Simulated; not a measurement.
Ga2Pt: enthalpy against pressure

Ga2Pt, Fm-3m, a = 5.919 Å. The structure is a COD entry; whether it is the stable form wasn't checked. The program: PBEsol, PAW, 420 eV, Γ-centred 12×12×12 mesh on 3 atoms, Gaussian smearing 0.10 eV; no spin polarisation. Cell and atoms are relaxed at each pressure, and no other structure is tried, so the rows at high pressure may lie past a change of phase. y is the enthalpy over the state at zero pressure; there V0 = 17.285 Å³/atom. The pressures are the targets, met within 0.05 GPa.

| P (GPa) | y (eV/atom) |
| --- | --- |
| -2.0 | -0.2174 |
| 0.0 | 0.0000 |
| 2.0 | 0.2142 |
| 5.0 | 0.5299 |
| 10.0 | ? |
| 20.0 | 2.0298 |
| 40.0 | 3.8858 |

Question: Fit y = c1 P + c2 P² + c3 P³ to the other rows, say what c1 and c2 mean, and predict the missing value.

Answer: Least squares on the rows shown. y = 0.10779 P − 0.00036427 P² + 2.4519×10⁻⁶ P³. Since dH/dP = V, c1 is V0: 0.10779 eV/GPa × 160.2 = 17.268 Å³ against 17.285; c2 = −V0/(2B0) gives B0 = 148 GPa, where a Birch–Murnaghan fit to the volumes of the same runs (not shown) gives 132 GPa: a cubic over this range folds the higher terms into c2. At P = 10.0 the fit asked for gives 1.0439 eV/atom. The run gave 1.0432 eV/atom, so the fit is 0.0007 eV/atom too high, 0.017 % of the span of the series, against an rms of 0.0002 eV/atom on the fitted rows. With a term in P⁴ added, a fit to the same known rows predicts 1.0431 eV/atom, so most of the miss is curvature that the known rows already hold.

The mesh isn't the same in all rows (12×12×12, 14×14×14). Spin–orbit coupling is left out, which can shift energies with elements as heavy as these.

Time and hardware: 7 of the runs behind this (inputs of 3 atoms) needed 20 to 31 s of wall time each (median 23 s), on one thread of Arm Neoverse V1 (where recorded). For example: PBEsol cell relaxation, 21 s. Some hosts were shared, so the times are rough. The program was a development build.
